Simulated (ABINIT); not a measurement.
# ZnCdSe2 (P-4m2) in ABINIT: equation of state

How stiff is ZnCdSe2 in PBE, and what volume does it want? The cell is scaled to several volumes.

Program: ABINIT 10.8.3 (patched build). These are calculated values, not measurements. Logs are shortened: lines on timing, memory, paths and dates and some standing lists are left out, and cuts for length are marked. The log counts tension as positive stress, the text compression.

**1. The structure**

Symmetry: P-4m2, No. 115, tetragonal system. Conventional cell: a = 4.150 Å, b = 4.150 Å, c = 5.962 Å, α = 90.00°, β = 90.00°, γ = 90.00°. Cd (site symmetry -4m2) has 4 Se at 2.64 Å as nearest neighbours. Around Se (site symmetry 2mm) lie 2 Zn at 2.47 Å and 2 Cd at 2.64 Å. Around Zn (site symmetry -4m2) lie 4 Se at 2.47 Å.

The cell comes from a database or a generator and needn't be the stable form of this composition.

**2. Equation of state, PBE**

The input, run.abi:

```
ndtset 7
getwfk -1
scalecart1 3*0.9795861087
scalecart2 3*0.9864848297
scalecart3 3*0.9932883884
scalecart4 3*1.0000000000
scalecart5 3*1.0066227096
scalecart6 3*1.0131594038
scalecart7 3*1.0196128224

pp_dirpath "./"
pseudos "Cd.GGA_PBE-JTH.xml, Se.GGA_PBE-JTH.xml, Zn.GGA_PBE-JTH.xml"

acell 3*1.0
rprim
     7.8432180647     0.0000000000     0.0000000000
     0.0000000000     7.8432180647     0.0000000000
     0.0000000000     0.0000000000    11.2664948285
ntypat 3
znucl 48 34 30
natom 4
typat 1 2 2 3
xred
     0.0000000000     0.0000000000     0.0000000000
     0.5000000000     0.0000000000     0.2739225900
     0.0000000000     0.5000000000     0.7260774100
     0.5000000000     0.5000000000     0.5000000000

ecut 22.0
pawecutdg 44.0

kptopt 1
ngkpt 7 7 5
nshiftk 1
shiftk 0.0 0.0 0.0

ixc 11

nband 22
occopt 3
tsmear 0.05 eV

nstep 100
tolvrs 1.0e-9

iomode 3
prtwf 1
prtden 0
prteig 0
prtebands 0
enunit 2
```

Potentials or basis: JTH PAW PBE v2.0.

Command:

```
abinit run.abi > log 2>&1
```

run.abo:

```text
.Version 10.8.3 of ABINIT
 DATASET    1 : space group P-4 m 2 (#115); Bravais tP (primitive tetrag.)
================================================================================
 Values of the parameters that define the memory need for DATASET  1.
     intxc =       0    ionmov =       0      iscf =      17    lmnmax =      18
     lnmax =       6     mgfft =      48  mpssoang =       3    mqgrid =    3296
     natom =       4  nloc_mem =       2    nspden =       1   nspinor =       1
    nsppol =       1      nsym =       8    n1xccc =       1    ntypat =       3
    occopt =       3   xclevel =       2
       mpw =        3238          nfft =       62208          nkpt =          30
 PAW method is used; the additional fine FFT grid is defined by:
   mgfftf=        72    nfftf =    165888
================================================================================
================================================================================
[... 71 lines left out ...]
 DATASET    7 : space group P-4 m 2 (#115); Bravais tP (primitive tetrag.)
================================================================================
 Values of the parameters that define the memory need for DATASET  7.
     intxc =       0    ionmov =       0      iscf =      17    lmnmax =      18
     lnmax =       6     mgfft =      50  mpssoang =       3    mqgrid =    3431
     natom =       4  nloc_mem =       2    nspden =       1   nspinor =       1
    nsppol =       1      nsym =       8    n1xccc =       1    ntypat =       3
    occopt =       3   xclevel =       2
       mpw =        3636          nfft =       64800          nkpt =          30
 PAW method is used; the additional fine FFT grid is defined by:
   mgfftf=        72    nfftf =    165888
================================================================================
================================================================================

--------------------------------------------------------------------------------
------------- Echo of variables that govern the present computation ------------
--------------------------------------------------------------------------------
 -outvars: echo values of preprocessed input variables --------
            acell      1.0000000000E+00  1.0000000000E+00  1.0000000000E+00 Bohr
              amu      1.12411000E+02  7.89600000E+01  6.53900000E+01
             ecut      2.20000000E+01 Hartree
           enunit           2
           getwfk          -1
              ixc          11
           jdtset        1    2    3    4    5    6    7
         kptrlatt        7    0    0      0    7    0      0    0    5
          kptrlen1     5.37817522E+01
          kptrlen2     5.41605095E+01
          kptrlen3     5.45340420E+01
          kptrlen4     5.49025265E+01
          kptrlen5     5.52661299E+01
          kptrlen6     5.56250110E+01
          kptrlen7     5.59793200E+01
            natom           4
            nband          22
           ndtset           7
            ngfft1         36      36      48
            ngfft2         36      36      48
            ngfft3         36      36      48
            ngfft4         36      36      48
            ngfft5         36      36      48
            ngfft6         36      36      50
            ngfft7         36      36      50
          ngfftdg          48      48      72
             nkpt          30
            nstep         100
             nsym           8
           ntypat           3
           occopt           3
        pawecutdg      4.40000000E+01 Hartree
         pawxcdev           0
           prtden           0
        prtebands           0
           prteig           0
            rprim1     7.6831074637E+00  0.0000000000E+00  0.0000000000E+00
                       0.0000000000E+00  7.6831074637E+00  0.0000000000E+00
                       0.0000000000E+00  0.0000000000E+00  1.1036501828E+01
            rprim2     7.7372156369E+00  0.0000000000E+00  0.0000000000E+00
                       0.0000000000E+00  7.7372156369E+00  0.0000000000E+00
                       0.0000000000E+00  0.0000000000E+00  1.1114226232E+01
            rprim3     7.7905774314E+00  0.0000000000E+00  0.0000000000E+00
                       0.0000000000E+00  7.7905774314E+00  0.0000000000E+00
                       0.0000000000E+00  0.0000000000E+00  1.1190878491E+01
            rprim4     7.8432180647E+00  0.0000000000E+00  0.0000000000E+00
                       0.0000000000E+00  7.8432180647E+00  0.0000000000E+00
                       0.0000000000E+00  0.0000000000E+00  1.1266494829E+01
            rprim5     7.8951614203E+00  0.0000000000E+00  0.0000000000E+00
                       0.0000000000E+00  7.8951614203E+00  0.0000000000E+00
                       0.0000000000E+00  0.0000000000E+00  1.1341109552E+01
            rprim6     7.9464301383E+00  0.0000000000E+00  0.0000000000E+00
                       0.0000000000E+00  7.9464301383E+00  0.0000000000E+00
                       0.0000000000E+00  0.0000000000E+00  1.1414755183E+01
            rprim7     7.9970457076E+00  0.0000000000E+00  0.0000000000E+00
                       0.0000000000E+00  7.9970457076E+00  0.0000000000E+00
                       0.0000000000E+00  0.0000000000E+00  1.1487462591E+01
          spgroup         115
           tolvrs      1.00000000E-09
           tsmear      1.83746611E-03 Hartree
            typat      1  2  2  3
           useylm           1
           xangst1     0.0000000000E+00  0.0000000000E+00  0.0000000000E+00
                       2.0328626880E+00  0.0000000000E+00  1.5997805839E+00
                       0.0000000000E+00  2.0328626880E+00  4.2404846674E+00
                       2.0328626880E+00  2.0328626880E+00  2.9201326257E+00
           xangst2     0.0000000000E+00  0.0000000000E+00  0.0000000000E+00
                       2.0471790940E+00  0.0000000000E+00  1.6110470156E+00
                       0.0000000000E+00  2.0471790940E+00  4.2703482194E+00
                       2.0471790940E+00  2.0471790940E+00  2.9406976175E+00
           xangst3     0.0000000000E+00  0.0000000000E+00  0.0000000000E+00
                       2.0612980168E+00  0.0000000000E+00  1.6221580358E+00
                       0.0000000000E+00  2.0612980168E+00  4.2997998276E+00
                       2.0612980168E+00  2.0612980168E+00  2.9609789317E+00
           xangst4     0.0000000000E+00  0.0000000000E+00  0.0000000000E+00
                       2.0752261286E+00  0.0000000000E+00  1.6331188956E+00
                       0.0000000000E+00  2.0752261286E+00  4.3288534104E+00
                       2.0752261286E+00  2.0752261286E+00  2.9809861530E+00
           xangst5     0.0000000000E+00  0.0000000000E+00  0.0000000000E+00
[... 24 lines left out ...]
                       3.9216090324E+00  0.0000000000E+00  3.0861474436E+00
                       0.0000000000E+00  3.9216090324E+00  8.1803473849E+00
                       3.9216090324E+00  3.9216090324E+00  5.6332474142E+00
            xcart5     0.0000000000E+00  0.0000000000E+00  0.0000000000E+00
                       3.9475807101E+00  0.0000000000E+00  3.1065861019E+00
                       0.0000000000E+00  3.9475807101E+00  8.2345234500E+00
                       3.9475807101E+00  3.9475807101E+00  5.6705547760E+00
            xcart6     0.0000000000E+00  0.0000000000E+00  0.0000000000E+00
                       3.9732150692E+00  0.0000000000E+00  3.1267593040E+00
                       0.0000000000E+00  3.9732150692E+00  8.2879958793E+00
                       3.9732150692E+00  3.9732150692E+00  5.7073775917E+00
            xcart7     0.0000000000E+00  0.0000000000E+00  0.0000000000E+00
                       3.9985228538E+00  0.0000000000E+00  3.1466755054E+00
                       0.0000000000E+00  3.9985228538E+00  8.3407870853E+00
                       3.9985228538E+00  3.9985228538E+00  5.7437312953E+00
             xred      0.0000000000E+00  0.0000000000E+00  0.0000000000E+00
                       5.0000000000E-01  0.0000000000E+00  2.7392259000E-01
                       0.0000000000E+00  5.0000000000E-01  7.2607741000E-01
                       5.0000000000E-01  5.0000000000E-01  5.0000000000E-01
            znucl       48.00000   34.00000   30.00000

================================================================================

 chkinp: Checking input parameters for consistency, jdtset=   1.

 chkinp: Checking input parameters for consistency, jdtset=   2.
[... 60 lines left out ...]
- pspini: atom type   3  psp file is ./Zn.GGA_PBE-JTH.xml
 Pseudopotential format is: paw10
 basis_size (lnmax)=  6 (lmn_size= 18), orbitals=   0   0   1   1   2   2
 Spheres core radius: rc_sph= 2.30769763
 Shapefunction is SIN type: shapef(r)=[sin(pi*r/rshp)/(pi*r/rshp)]**2
 Radius for shape functions =  1.80965103
 Compensation charge density is not taken into account in XC energy/potential

   3.47288129E+03                                ecore*ucvol(ha*bohr**3)
--------------------------------------------------------------------------------

[... 1684 lines left out ...]
-Cartesian components of stress tensor (GPa)         [Pressure= -1.3075E+00 GPa]
- sigma(1 1)=  1.27692312E+00  sigma(3 2)=  0.00000000E+00
- sigma(2 2)=  1.27692312E+00  sigma(3 1)=  0.00000000E+00
- sigma(3 3)=  1.36878365E+00  sigma(2 1)=  0.00000000E+00

== END DATASET(S) ==============================================================
================================================================================

 -outvars: echo values of variables after computation  --------
            acell      1.0000000000E+00  1.0000000000E+00  1.0000000000E+00 Bohr
           etotal1    -1.3111093847E+02
           etotal2    -1.3111334334E+02
           etotal3    -1.3111506135E+02
           etotal4    -1.3111616614E+02
           etotal5    -1.3111671758E+02
           etotal6    -1.3111677432E+02
           etotal7    -1.3111639118E+02
            fcart1    -0.0000000000E+00 -0.0000000000E+00 -1.1436390516E-30
                      -0.0000000000E+00 -0.0000000000E+00  1.9511140265E-04
                      -0.0000000000E+00 -0.0000000000E+00 -1.9511140265E-04
                      -0.0000000000E+00 -0.0000000000E+00  1.7154585774E-30
            fcart2    -0.0000000000E+00 -0.0000000000E+00  3.3881317865E-21
                      -0.0000000000E+00 -0.0000000000E+00 -7.7293705772E-05
                      -0.0000000000E+00 -0.0000000000E+00  7.7293705772E-05
                      -0.0000000000E+00 -0.0000000000E+00  3.3881317899E-21
            fcart3    -0.0000000000E+00 -0.0000000000E+00 -1.1278627048E-30
                      -0.0000000000E+00 -0.0000000000E+00 -3.3995372224E-04
[... 66 lines left out ...]
                       2.0752261286E+00  0.0000000000E+00  1.6331188956E+00
                       0.0000000000E+00  2.0752261286E+00  4.3288534104E+00
                       2.0752261286E+00  2.0752261286E+00  2.9809861530E+00
           xangst5     0.0000000000E+00  0.0000000000E+00  0.0000000000E+00
                       2.0889697486E+00  0.0000000000E+00  1.6439345677E+00
                       0.0000000000E+00  2.0889697486E+00  4.3575221494E+00
                       2.0889697486E+00  2.0889697486E+00  3.0007283586E+00
           xangst6     0.0000000000E+00  0.0000000000E+00  0.0000000000E+00
                       2.1025348672E+00  0.0000000000E+00  1.6546097666E+00
                       0.0000000000E+00  2.1025348672E+00  4.3858185404E+00
                       2.1025348672E+00  2.1025348672E+00  3.0202141535E+00
           xangst7     0.0000000000E+00  0.0000000000E+00  0.0000000000E+00
                       2.1159271701E+00  0.0000000000E+00  1.6651489664E+00
                       0.0000000000E+00  2.1159271701E+00  4.4137544435E+00
                       2.1159271701E+00  2.1159271701E+00  3.0394517050E+00
             xred      0.0000000000E+00  0.0000000000E+00  0.0000000000E+00
                       5.0000000000E-01  0.0000000000E+00  2.7392259000E-01
                       0.0000000000E+00  5.0000000000E-01  7.2607741000E-01
                       5.0000000000E-01  5.0000000000E-01  5.0000000000E-01
 Calculation completed.
```

Run time: 19 min. Hardware: 1 thread of Arm Neoverse V1, shared host; peak memory 0.24 GiB.

What came out:

```
Equilibrium volume                        : 26.51 Å³/atom
Bulk modulus at fixed shape and positions : 51 GPa
Pressure derivative of the bulk modulus   : 4.6
```

Energy against volume, from the lowest point:
```tsv
volume (Å³/atom)	energy (meV/atom)
24.135	39.70
24.649	23.34
25.162	11.65
25.676	4.14
26.189	0.39
26.703	0.00
27.216	2.61
```

Caveat: pressures at fixed basis lie under the slope of the energies; the cell was scaled at fixed shape and fractional positions, which overstates the stiffness of a crystal with free parameters, most of all of layers and chains.
